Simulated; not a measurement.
# ZrAl3: compression at zero temperature

Aim: relax ZrAl3 at pressures from -2 to 40 GPa within the symmetry of the start, and follow volume, cell shape and gap.

Computed with an electronic-structure code (DFT PBE, scalar-relativistic, plane waves, PAW, unless a step's input says otherwise).

## 1. The system as given

Symmetry: I4/mmm, No. 139, tetragonal system. The conventional cell has a = 3.945 Å, b = 3.945 Å, c = 8.962 Å, α = 90.00°, β = 90.00°, γ = 90.00°. Around Zr (site symmetry 4/mmm) lie 12 Al at 2.79 to 2.98 Å. Around Al (site symmetry 4/mmm) lie 4 Zr at 2.79 Å and 8 Al at 2.98 Å. Al (site symmetry -4m2) is surrounded by 8 Al at 2.79 to 2.98 Å and 4 Zr at 2.98 Å.

Coordinates:

```
Zr Al
1.0
    -1.97225    1.97225    4.48094
     1.97225   -1.97225    4.48094
     1.97225    1.97225   -4.48094
Zr Al
1 3
Direct
  0.00000 0.00000 0.00000
  0.50000 0.50000 0.00000
  0.75000 0.25000 0.50000
  0.25000 0.75000 0.50000
```

Source of the structure: the Materials Project (structure only).

## 2. Probe: one point at the start

The input, input.yaml:

```yaml
crystal:
  lattice:
    - [-1.972251925, 1.972251925, 4.48093564]
    - [1.972251925, -1.972251925, 4.48093564]
    - [1.972251925, 1.972251925, -4.48093564]
  atoms:
    - { symbol: Zr, position: [0.0, 0.0, 0.0] }
    - { symbol: Al, position: [0.5, 0.5, 0.0] }
    - { symbol: Al, position: [0.75, 0.25, 0.5] }
    - { symbol: Al, position: [0.25, 0.75, 0.5] }
basis:
  ecutwfc: 420
kpoints:
  mp_grid: { grid: [6, 6, 6] }
hamiltonian:
  xc: pbe
scf:
  occupations: { method: gaussian, width: 0.1 }
output:
  forces: true
  stress: true
  eigenvalues: true
```

On the command line:

```console
$ dft run input.yaml --threads 1 --pin off --max-ram 2560MiB --backend cpu --events-out ev --progress --plain --runs-dir out
```

What it wrote, shortened:

```text
[...]
SCF converged after 6 iterations
Free energy (F): -5798.192919 eV
[...]
E sigma→0 (E₀):  -5798.190627 eV
Entropy (-TS):   -0.004586 eV (-1.146 meV/atom)
Fermi energy:    9.830654 eV
[...]
--- Forces (eV/Å), atoms counted from 1 ---
  atom   1  Zr     0.00000000     0.00000000     0.00000000
  atom   2  Al     0.00000000     0.00000000     0.00000000
  atom   3  Al     0.00000000     0.00000000     0.00000000
  atom   4  Al    -0.00000000     0.00000000     0.00000000
[...]
--- Stress (GPa, compression-positive) ---
        1.448886       0.000000       0.000000
        0.000000       1.448886      -0.000000
        0.000000      -0.000000       1.742198
  P = ⅓ Tr σ = 1.5467 GPa (15.467 kbar)
--- Band table (eV; the first three rows and the last of 30) ---
  k-point 0: bands = ["-38.3257", "-16.4468", "-16.4468", "-16.3924", "0.3676", "6.5593", "7.5402", "8.1301", "8.5323", "8.5323", "11.1038", "11.5222", "11.8483", "11.8483", "12.5476"]
[...]
```

It took 1.2 s on 1 thread of Intel Xeon 6975P-C (Granite Rapids), shared host; peak memory 0.4 GiB.

From the probe: pressure 1.5 GPa, largest force 0.00 eV/Å, gap on this mesh none (metal). The gap decides the next run's mesh: 16×16×16 points.

## 3. Full relaxation

Changes to input.yaml since step 2:

```diff
@@ -13,3 +13,3 @@
 kpoints:
-  mp_grid: { grid: [6, 6, 6] }
+  mp_grid: { grid: [16, 16, 16] }
 hamiltonian:
@@ -22 +22,6 @@
   eigenvalues: true
+relax:
+  adjacent_minimum: "off"
+  f_tol: 0.005
+  max_steps: 80
+  cell: { stress_tol: 0.05 }
```

On the command line:

```console
$ dft run input.yaml --threads 1 --pin off --max-ram 2560MiB --backend cpu --events-out ev --progress --plain --runs-dir out
```

What it wrote:

```text
Warning: RAYON_NUM_THREADS=1 ignored (pool sized by the plan → 1); use --threads N
Engine: dft, x86_64-unknown-linux-gnu
Pseudopotentials: kind: paw
Pseudopotential: Zr, paw, valence charge 12, recommended cutoff 420 eV (normal), Zr.paw
Pseudopotential: Al, paw, valence charge 3, recommended cutoff 420 eV (normal), Al.paw
Functional definition: PBE
  parameter kappa = 0.804
  parameter beta = 0.06672455060314922
  exchange = pbe_x(kappa = kappa, mu = beta*pi^2/3)
  correlation = pbe_c(beta = beta)
Crystal: 4 atoms, lattice volume = 69.719 Å³
Basis set: ecut = 420 eV, 1371 PW (Γ), exchange–correlation on 72×72×72 points (8 copies of the dense FFT grid, shifted against one another)
Bands: 15, of which v1, the nominal top of the filled ones, is band 11 counted from 1 (10 counted from 0)
Symmetry: 16 space group operations
Space group: I4/mmm (ITA 139), of the structure as read, at distance tolerance 4.1e-5 Å
k-points: 349 of 4096
Non-local potential: Zr, projectors of the file, l = 0: 3, l = 1: 2, l = 2: 2, l = 3: 2
Non-local potential: Al, projectors of the file, l = 0: 2, l = 1: 2, l = 2: 1
PAW form: soft (Blöchl's): semilocal exchange-correlation on the pseudo side does not see the compensation charge
PAW one-centre angular grid: Zr, 590 points (default); XC on 64 Gauss nodes
PAW one-centre angular grid: Al, 110 points (default); XC on 64 Gauss nodes
Initial density: superposition of atomic densities (neutral atoms: chi_scale 0, normalization atom), corrected by the library's trained network
Initial wavefunctions: pseudopotential atomic-orbital guess
Functional: x = pbe(κ = 0.804, μ = 0.2195149727645171), c = pbe(β = 0.06672455060314922)
SCF iter   1: F=—  HF=-5798.193774 eV  |F-HF|=—  |Δ(HF+E_count)|=         —  Δρ=3.60e-3  dr2=1.44e-2  ethr=1.77e-3  ⟨swp⟩=5.6  Hψ=31028  notcnv=0
preconditioner: auto → Kerker (q_TF=auto, 2.234 Å⁻¹)  [metal: Δε(μ)=0.018 eV  Ē_g=5.840 eV  σ=0.100 eV  W_gap=0.10  n_scr=10 (ndim 8)  ℏωp=16.0 eV  f_vac=0.000  D(μ)=1.35/eV (n_scr^D=10)]
SCF iter   2: F=—  HF=-5798.191012 eV  |F-HF|=—  |Δ(HF+E_count)|=   2.76e-3  Δρ=1.88e-3  dr2=3.01e-3  ethr=6.84e-5  ⟨swp⟩=1.0  Hψ=8027  notcnv=0
SCF iter   3: F=—  HF=-5798.190467 eV  |F-HF|=—  |Δ(HF+E_count)|=   5.44e-4  Δρ=4.98e-4  dr2=1.96e-4  ethr=1.43e-5  ⟨swp⟩=2.2  Hψ=6465  notcnv=0
SCF iter   4: F=—  HF=-5798.190431 eV  |F-HF|=—  |Δ(HF+E_count)|=   3.65e-5  Δρ=5.28e-5  dr2=1.53e-6  ethr=9.34e-7  ⟨swp⟩=2.3  Hψ=8161  notcnv=0
SCF iter   5: F=—  HF=-5798.190426 eV  |F-HF|=—  |Δ(HF+E_count)|=   4.63e-6  Δρ=8.79e-6  dr2=3.91e-8  ethr=7.29e-9  ⟨swp⟩=2.4  Hψ=8533  notcnv=0
SCF iter   6: F=-5798.190426 eV  HF=-5798.190426 eV  |F-HF|=1.84e-9  |Δ(HF+E_count)|=   4.08e-9  Δρ=2.46e-6  dr2=4.69e-9  ethr=1.86e-10  ⟨swp⟩=2.7  Hψ=17795  notcnv=0
SCF 1 converged in 6 iterations: F = -5798.190426 eV  dr2 = 4.69e-9
relax step   1: F+E_penalty+E_count = -5798.19042628 eV  Δ(F+E_penalty+E_count) = +0.000e0 eV  max|allowed force component| = 8.674e-18 eV/Å  Δτ_max = 0.0000 Å  P = +1.518 GPa  Ω = 69.719 Å³  (6 SCF iters, dr2 threshold 1.00e-7 eV, accepted)
[... 12 lines left out ...]
relax step   2: F+E_penalty+E_count = -5798.18650323 eV  Δ(F+E_penalty+E_count) = +3.923e-3 eV  max|allowed force component| = 1.735e-18 eV/Å  Δτ_max = 0.0000 Å  P = -1.739 GPa  Ω = 72.016 Å³  energy of the carried Pulay correction = -6.849e-4 eV  (5 SCF iters, dr2 threshold 4.00e-7 eV, rejected (line search))
[... 12 lines left out ...]
relax step   3: F+E_penalty+E_count = -5798.19498083 eV  Δ(F+E_penalty+E_count) = -4.555e-3 eV  max|allowed force component| = 6.072e-18 eV/Å  Δτ_max = 0.0000 Å  P = -0.038 GPa  Ω = 70.762 Å³  energy of the carried Pulay correction = -3.163e-4 eV  (7 SCF iters, accepted)
[... 7 lines left out ...]
relax step   4: F+E_penalty+E_count = -5798.19499450 eV  Δ(F+E_penalty+E_count) = -1.367e-5 eV  max|allowed force component| = 2.416e-30 eV/Å  Δτ_max = 0.0000 Å  P = -0.000 GPa  Ω = 70.735 Å³  energy of the carried Pulay correction = -3.087e-4 eV  (3 SCF iters, dr2 threshold 1.39e-8 eV, accepted)
[... 7 lines left out ...]
relax step   5: F+E_penalty+E_count = -5798.19532867 eV  Δ(F+E_penalty+E_count) = -3.342e-4 eV  max|allowed force component| = 2.416e-30 eV/Å  Δτ_max = 0.0000 Å  P = +0.007 GPa  Ω = 70.735 Å³  stress off target by 8.39e-3 GPa  SCF on the basis re-selected at this cell (its energy is not comparable with the rows above)  (4 SCF iters)
basis re-selected at this cell: Δ(F+E_penalty+E_count) = -3.342e-4 eV, ΔP = +0.007 GPa vs the last step (what re-selecting the basis moved, of the pressure what is left beyond the Pulay correction that the steps carried, after the strain that the cell walked since its last selection, with what the two solves' SCF thresholds leave and, on support functions, any second-order correction that the steps lacked; it is no measure of the basis error at this ecutwfc). This SCF's stress stands 8.39e-3 GPa from its target on what of the cell is left free (relax.cell.stress_tol is 5.00e-2 GPa) and its largest allowed force component is 2.42e-30 eV/Å (relax.f_tol is 5.00e-3 eV/Å): within both
SCF converged after 4 iterations
Free energy (F): -5798.195329 eV
Harris-Foulkes:  -5798.195329 eV  (|F-HF|=1.82e-12)
Internal energy: -5798.188440 eV  (E = F + TS)
E sigma→0 (E₀):  -5798.191884 eV
Entropy (-TS):   -0.006889 eV (-1.722 meV/atom)
Fermi energy:    9.658617 eV
--- Per-component energies (eV) ---
  E_band       = -93.438317
  E_kinetic    = 402.645899
  E_local      = -876.132504  (includes V_loc(G=0)·N_el)
  E_nonlocal   = 111.469874
  E_hartree    = 319.665570
  E_xc         = -281.663587
  E_vxc        = -278.912152  (∫ρ·V_xc dr)
  E_paw        = -4356.561947  (= ΣΔE_a)
  E_vpaw       = -91.840596  (= ΣTr[D̂ρ^β])
  E_aug_tail   = 0.000019  (compensation charges beyond the density's cutoff)
  E_ewald      = -1117.611763
  E_smearing   = -0.006889  (= −TS)
  E_closure    = -0.000000  (closes the sum)
  Σ components = -5798.195329   (vs F -5798.195329, Δ=0.00e0)
--- Forces (eV/Å), atoms counted from 1 ---
  atom   1  Zr     0.00000000     0.00000000     0.00000000
  atom   2  Al    -0.00000000     0.00000000    -0.00000000
  atom   3  Al     0.00000000     0.00000000     0.00000000
  atom   4  Al     0.00000000     0.00000000     0.00000000
  max |Σ_I F_I| component: 2.96e-30 eV/Å
--- Stress (GPa, compression-positive) ---
        0.008393       0.000000       0.000000
        0.000000       0.008393       0.000000
        0.000000      -0.000000       0.003775
  P = ⅓ Tr σ = 0.0069 GPa (0.069 kbar)
--- Band table (eV; the first three rows and the last of 349) ---
  k-point 0: bands = ["-38.5297", "-16.6395", "-16.6395", "-16.5971", "0.2647", "6.3903", "7.3736", "8.0147", "8.3862", "8.3862", "10.9441", "11.2818", "11.6689", "11.6689", "12.3505"]
  k-point 1: bands = ["-38.5294", "-16.6428", "-16.6422", "-16.5966", "0.3464", "6.4662", "7.2338", "7.9785", "8.0814", "8.5214", "10.3305", "11.6900", "11.7941", "12.0214", "12.2882"]
  k-point 2: bands = ["-38.5287", "-16.6521", "-16.6500", "-16.5951", "0.5885", "6.6808", "6.9700", "7.4583", "7.8922", "8.7443", "9.3717", "12.1219", "12.2122", "12.3595", "12.5979"]
  k-point 348: bands = ["-38.5295", "-16.6404", "-16.6404", "-16.6080", "1.8622", "2.5477", "7.3776", "9.0742", "9.0742", "9.4661", "10.6598", "10.6598", "11.1155", "13.3238", "14.8066"]
--- Relaxed structure (4 steps of the walk, 3 accepted, 1 SCFs on fresh bases) ---
  F+E_penalty+E_count = -5798.19532867 eV   max|allowed force component| = 2.416e-30 eV/Å   (the final SCF, on the basis selected at the relaxed cell)
  cell:  # Å, volume = 70.7352 Å³
    - [-1.980018029413673, 1.980018029413673, 4.510632019961723]
    - [1.980018029413673, -1.980018029413673, 4.510632019961723]
    - [1.980018029413673, 1.980018029413673, -4.510632019961723]
  atoms:
    - { symbol: Zr, position: [-4.2913175637643095e-37, 9.917711702921962e-36, 9.488579946545531e-36] }
    - { symbol: Al, position: [0.5, 0.5, 2.0376025119419413e-35] }
    - { symbol: Al, position: [0.75, 0.25000000000000006, 0.5] }
    - { symbol: Al, position: [0.25000000000000006, 0.75, 0.5] }
```

It took 55 s on 1 thread of Intel Xeon 6975P-C (Granite Rapids), shared host; peak memory 0.69 GiB.

Step by step:

```
step  E - E(step 1) (eV/cell)  largest force component (eV/Å)  pressure (GPa)  volume (Å³)
   1                   0.0000                          0.0000            1.52        69.72
   2                   0.0039                          0.0000           -1.74        72.02
   3                  -0.0046                          0.0000           -0.04        70.76
   4                  -0.0046                          0.0000            0.00        70.74
   5                  -0.0049                          0.0000            0.01        70.74
```

Step 1 is the start. Step 5 repeats the geometry before it on a plane-wave basis chosen anew for that cell, so its energy need not be comparable with the rows above. Step 2 was tried and not accepted.

Lengths and angles in the start's conventional setting:

|  | before | after | change |
| --- | --- | --- | --- |
| a (Å) | 3.945 | 3.960 | +0.4 % |
| b (Å) | 3.945 | 3.960 | +0.4 % |
| c (Å) | 8.962 | 9.021 | +0.7 % |
| volume (Å³/atom) | 17.43 | 17.68 | +1.5 % |
| shortest distance (Å) | 2.789 | 2.800 | +0.4 % |
| space group (0.01 Å) | I4/mmm | I4/mmm | same |

The run keeps the 16 symmetry operations of the start, so it could not have lowered the symmetry.

## 4. Target pressure -2 GPa

Changes to input.yaml since step 3:

```diff
@@ -2,5 +2,5 @@
   lattice:
-    - [-1.972251925, 1.972251925, 4.48093564]
-    - [1.972251925, -1.972251925, 4.48093564]
-    - [1.972251925, 1.972251925, -4.48093564]
+    - [-1.9927933081, 1.9927933081, 4.5397350788]
+    - [1.9927933081, -1.9927933081, 4.5397350788]
+    - [1.9927933081, 1.9927933081, -4.5397350788]
   atoms:
@@ -24,4 +24,4 @@
   adjacent_minimum: "off"
-  f_tol: 0.005
-  max_steps: 80
-  cell: { stress_tol: 0.05 }
+  f_tol: 0.008
+  max_steps: 50
+  cell: { stress_tol: 0.08, p_target: -2.0 }
```

On the command line:

```console
$ dft run input.yaml --threads 1 --pin off --max-ram 2560MiB --backend cpu --events-out ev --progress --plain --runs-dir out
```

What it wrote:

```text
Warning: RAYON_NUM_THREADS=1 ignored (pool sized by the plan → 1); use --threads N
[... 9 set-up lines as earlier in the session ...]
Crystal: 4 atoms, lattice volume = 72.113 Å³
Basis set: ecut = 420 eV, 1395 PW (Γ), exchange–correlation on 72×72×72 points (8 copies of the dense FFT grid, shifted against one another)
Bands: 15, of which v1, the nominal top of the filled ones, is band 11 counted from 1 (10 counted from 0)
[... 1 set-up line as earlier in the session ...]
Space group: I4/mmm (ITA 139), of the structure as read, at distance tolerance 4.2e-5 Å
k-points: 349 of 4096
[... 8 set-up lines as earlier in the session ...]
SCF iter   1: F=—  HF=-5798.190183 eV  |F-HF|=—  |Δ(HF+E_count)|=         —  Δρ=3.46e-3  dr2=1.40e-2  ethr=1.77e-3  ⟨swp⟩=5.6  Hψ=30968  notcnv=0
preconditioner: auto → Kerker (q_TF=auto, 2.221 Å⁻¹)  [metal: Δε(μ)=0.015 eV  Ē_g=5.700 eV  σ=0.100 eV  W_gap=0.09  n_scr=10 (ndim 8)  ℏωp=15.8 eV  f_vac=0.000  D(μ)=1.38/eV (n_scr^D=10)]
SCF iter   2: F=—  HF=-5798.187594 eV  |F-HF|=—  |Δ(HF+E_count)|=   2.59e-3  Δρ=1.82e-3  dr2=2.88e-3  ethr=6.64e-5  ⟨swp⟩=1.0  Hψ=8027  notcnv=0
SCF iter   3: F=—  HF=-5798.187118 eV  |F-HF|=—  |Δ(HF+E_count)|=   4.76e-4  Δρ=4.92e-4  dr2=1.96e-4  ethr=1.37e-5  ⟨swp⟩=2.1  Hψ=6285  notcnv=0
SCF iter   4: F=—  HF=-5798.187084 eV  |F-HF|=—  |Δ(HF+E_count)|=   3.45e-5  Δρ=5.26e-5  dr2=1.65e-6  ethr=9.31e-7  ⟨swp⟩=2.2  Hψ=8266  notcnv=0
SCF iter   5: F=—  HF=-5798.187073 eV  |F-HF|=—  |Δ(HF+E_count)|=   1.09e-5  Δρ=8.74e-6  dr2=4.33e-8  ethr=7.84e-9  ⟨swp⟩=2.4  Hψ=8520  notcnv=0
SCF iter   6: F=-5798.187073 eV  HF=-5798.187073 eV  |F-HF|=2.04e-9  |Δ(HF+E_count)|=   4.37e-9  Δρ=2.37e-6  dr2=4.81e-9  ethr=2.06e-10  ⟨swp⟩=2.6  Hψ=17586  notcnv=0
SCF 1 converged in 6 iterations: F = -5798.187073 eV  dr2 = 4.81e-9
relax step   1: F+E_penalty+E_count = -5798.18707264 eV  Δ(F+E_penalty+E_count) = +0.000e0 eV  max|allowed force component| = 5.204e-18 eV/Å  Δτ_max = 0.0000 Å  P = -1.896 GPa  Ω = 72.113 Å³  (6 SCF iters, dr2 threshold 1.00e-7 eV, accepted)
[... 10 lines left out ...]
relax step   2: F+E_penalty+E_count = -5798.18427390 eV  Δ(F+E_penalty+E_count) = +2.799e-3 eV  max|allowed force component| = 1.214e-17 eV/Å  Δτ_max = 0.0000 Å  P = -2.160 GPa  Ω = 72.328 Å³  energy of the carried Pulay correction = -5.731e-5 eV  (4 SCF iters, dr2 threshold 1.16e-7 eV, rejected (line search))
[... 17 lines left out ...]
relax step   4: F+E_penalty+E_count = -5798.18605828 eV  Δ(F+E_penalty+E_count) = -2.080e-5 eV  max|allowed force component| = 1.301e-17 eV/Å  Δτ_max = 0.0000 Å  P = -2.001 GPa  Ω = 72.199 Å³  stress off target by 1.62e-3 GPa  SCF on the basis re-selected at this cell (its energy is not comparable with the rows above)  (3 SCF iters)
[... 1 line left out ...]
SCF converged after 3 iterations
Free energy (F): -5798.186058 eV
Harris-Foulkes:  -5798.186058 eV  (|F-HF|=3.07e-10)
Internal energy: -5798.179065 eV  (E = F + TS)
E sigma→0 (E₀):  -5798.182562 eV
Entropy (-TS):   -0.006993 eV (-1.748 meV/atom)
Fermi energy:    9.425369 eV
--- Per-component energies (eV) ---
  E_band       = -98.526046
  E_kinetic    = 401.080923
  E_local      = -885.167877  (includes V_loc(G=0)·N_el)
  E_nonlocal   = 111.236844
  E_hartree    = 322.032872
  E_xc         = -281.015516
  E_vxc        = -278.058493  (∫ρ·V_xc dr)
  E_paw        = -4356.398370  (= ΣΔE_a)
  E_vpaw       = -91.683167  (= ΣTr[D̂ρ^β])
  E_aug_tail   = 0.000019  (compensation charges beyond the density's cutoff)
  E_ewald      = -1109.947960
  E_smearing   = -0.006993  (= −TS)
  E_closure    = 0.000000  (closes the sum)
  Σ components = -5798.186058   (vs F -5798.186058, Δ=0.00e0)
--- Forces (eV/Å), atoms counted from 1 ---
  atom   1  Zr     0.00000000     0.00000000     0.00000000
  atom   2  Al    -0.00000000     0.00000000    -0.00000000
  atom   3  Al    -0.00000000     0.00000000     0.00000000
  atom   4  Al     0.00000000     0.00000000     0.00000000
  max |Σ_I F_I| component: 4.51e-17 eV/Å
--- Stress (GPa, compression-positive) ---
       -2.001616      -0.000000      -0.000000
       -0.000000      -2.001616       0.000000
        0.000000      -0.000000      -2.000030
  P = ⅓ Tr σ = -2.0011 GPa (-20.011 kbar)
--- Band table (eV; the first three rows and the last of 349) ---
  k-point 0: bands = ["-38.8403", "-16.9394", "-16.9394", "-16.8958", "0.1265", "6.1666", "7.1571", "7.8283", "8.1801", "8.1801", "10.6901", "10.9423", "11.3891", "11.3891", "12.0977"]
  k-point 1: bands = ["-38.8400", "-16.9425", "-16.9419", "-16.8953", "0.2068", "6.2411", "7.0278", "7.7894", "7.8700", "8.3023", "10.0821", "11.3533", "11.5134", "11.7363", "12.0334"]
  k-point 2: bands = ["-38.8393", "-16.9510", "-16.9491", "-16.8940", "0.4449", "6.4510", "6.7782", "7.2442", "7.6966", "8.5059", "9.1371", "11.8375", "11.9539", "12.0653", "12.2560"]
  k-point 348: bands = ["-38.8401", "-16.9402", "-16.9402", "-16.9054", "1.6927", "2.3752", "7.1825", "8.8349", "8.8349", "9.2353", "10.4187", "10.4187", "10.8534", "13.0503", "14.4227"]
--- Relaxed structure (3 steps of the walk, 2 accepted, 1 SCFs on fresh bases) ---
  F+E_penalty+E_count = -5798.18605828 eV   max|allowed force component| = 1.301e-17 eV/Å   (the final SCF, on the basis selected at the relaxed cell)
  cell:  # Å, volume = 72.1987 Å³
    - [-1.9928552707311034, 1.9928552707311034, 4.544834650983571]
    - [1.9928552707311034, -1.9928552707311034, 4.544834650983571]
    - [1.9928552707311034, 1.9928552707311034, -4.544834650983571]
  atoms:
    - { symbol: Zr, position: [-6.252650522294398e-37, -1.0098620466196235e-35, -1.0723885518425675e-35] }
    - { symbol: Al, position: [0.49999999999999994, 0.49999999999999994, 3.20664563213596e-36] }
    - { symbol: Al, position: [0.7499999999999999, 0.24999999999999994, 0.4999999999999999] }
    - { symbol: Al, position: [0.24999999999999994, 0.7499999999999999, 0.4999999999999999] }
```

Wall time 46 s (1 thread of Intel Xeon 6975P-C (Granite Rapids), shared host); peak memory 0.7 GiB.

Relaxation path:

```csv
step,E - E(step 1) (eV/cell),largest force component (eV/Å),pressure (GPa),volume (Å³)
1,0.0000,0.0000,-1.90,72.11
2,0.0028,0.0000,-2.16,72.33
3,0.0010,0.0000,-2.00,72.20
4,0.0010,0.0000,-2.00,72.20
```

Step 1 is the start. Step 4 repeats the geometry before it on a plane-wave basis chosen anew for that cell, so its energy need not be comparable with the rows above. Step 2 was tried and not accepted.

Lengths and angles in the start's conventional setting:

«Before» is this run's own start.

|  | before | after | change |
| --- | --- | --- | --- |
| a (Å) | 3.986 | 3.986 | 0.0 % |
| b (Å) | 3.986 | 3.986 | 0.0 % |
| c (Å) | 9.079 | 9.090 | +0.1 % |
| volume (Å³/atom) | 18.03 | 18.05 | +0.1 % |
| shortest distance (Å) | 2.818 | 2.818 | 0.0 % |
| space group (0.01 Å) | I4/mmm | I4/mmm | same |

Forces and stress were held to the start's 16 operations: a distortion of lower symmetry was not tested.

Under a target pressure the walk lowers the enthalpy E + PV, so the energy alone may rise from step to step. Each start is the cell of the pressure before, scaled by an estimate of the compression.

[end of part 1 of 4]
